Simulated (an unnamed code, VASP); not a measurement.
Given: the input of a run of VASP 6.6.1 on Ta2H.

INCAR

```
ALGO     = Normal         # electronic algorithm
EDIFF    = 1E-7           # SCF threshold, eV
ENCUT    = 520            # plane-wave cutoff, eV
GGA      = PE             # functional
ISIF     = 2              # what is computed and relaxed
ISMEAR   = -1             # smearing method
LASPH    = True           # aspherical terms in the spheres
LCHARG   = False          # write CHGCAR
LREAL    = False          # projectors in reciprocal space
LWAVE    = False          # write WAVECAR
NBANDS   = 18             # bands
NELM     = 60             # most SCF steps
PREC     = Accurate       # precision mode
SIGMA    = 0.05           # smearing width, eV
```

KPOINTS

```
k-points
0
Gamma
  10 10 6
```

POSCAR

```
Ta2H
1.0
    1.7431357972     -2.4026761504      0.0000000000
    1.7431357972      2.4026761504      0.0000000000
    0.0000000000      0.0000000000      4.8211893262
Ta H
2 1
Direct
    0.5000000000      0.0000000000      0.7354302300
    0.0000000000      0.5000000000      0.2645697700
    0.0000000000      0.0000000000      0.0000000000
```

Potentials or basis: VASP PAW PBE potentials, release 64 (Ta_pv, H).

Launch:

```console
$ cat potpaw_PBE.64/Ta_pv/POTCAR potpaw_PBE.64/H/POTCAR > POTCAR
$ mpirun -np 1 vasp_std > vasp.out
```

**Question.** Translate it to the unnamed code. Potentials there: unnamed-code PAW.

**Answer.** As run (the cutoff follows the program's own potentials):

File input.yaml:

```yaml
crystal:
  lattice:
    - [1.7431357972, -2.4026761504, 0.0]
    - [1.7431357972, 2.4026761504, 0.0]
    - [0.0, 0.0, 4.8211893262]
  atoms:
    - { symbol: Ta, position: [0.5, 0.0, 0.73543023] }
    - { symbol: Ta, position: [0.0, 0.5, 0.26456977] }
    - { symbol: H, position: [0.0, 0.0, 0.0] }
hamiltonian:
  xc: pbe
  pseudopotentials: { kind: paw }
kpoints:
  mp_grid: { grid: [10, 10, 6] }
scf:
  occupations: { method: fermi_dirac, width: 0.05 }
output:
  forces: true
  stress: true
  eigenvalues: true
```

Potentials or basis: unnamed-code PAW.

Launch:

```console
$ dft run input.yaml --threads 2 --pin off --max-ram 5120MiB --backend cpu --events-out ev --progress --plain --runs-dir out
```

Both were run:

|  | VASP | unnamed code | unnamed code less VASP |
| --- | --- | --- | --- |
| gap on the k mesh at the Fermi level (eV) | none | none | - |
| pressure (GPa) | -5.4 | -5.5 | -0.07 |
| largest component of the traceless stress (GPa) | 0.29 | 0.26 | -0.033 |
| rms of the force components (eV/Å) | 0.024 | 0.017 | -0.0074 |

Atom by atom the forces differ by 0.007 eV/Å (rms over components). A gap of «none» marks a metal or a gap that the smearing closes. The two sets of potentials don't hold the same shells in valence.

The runs have no spin-orbit coupling, so splittings on Ta are missing.

How long it took:

|  | VASP | unnamed code |
| --- | --- | --- |
| wall time | not given | 4.2 s |
| run on | 1 core | 2 threads |
| processor | Intel Xeon Platinum 8488C (Sapphire Rapids) | Intel Xeon at 2.7 GHz |
| launch command | `mpirun -np 1 vasp_std > vasp.out` | `dft run input.yaml --threads 2 --pin off --max-ram 5120MiB --backend cpu --events-out ev --progress --plain --runs-dir out` |

Each time is that of a single run on a host shared with other jobs, which can slow it. A time includes anything else that the run computed. The unnamed code was a development build. These times show the scale of the cost.
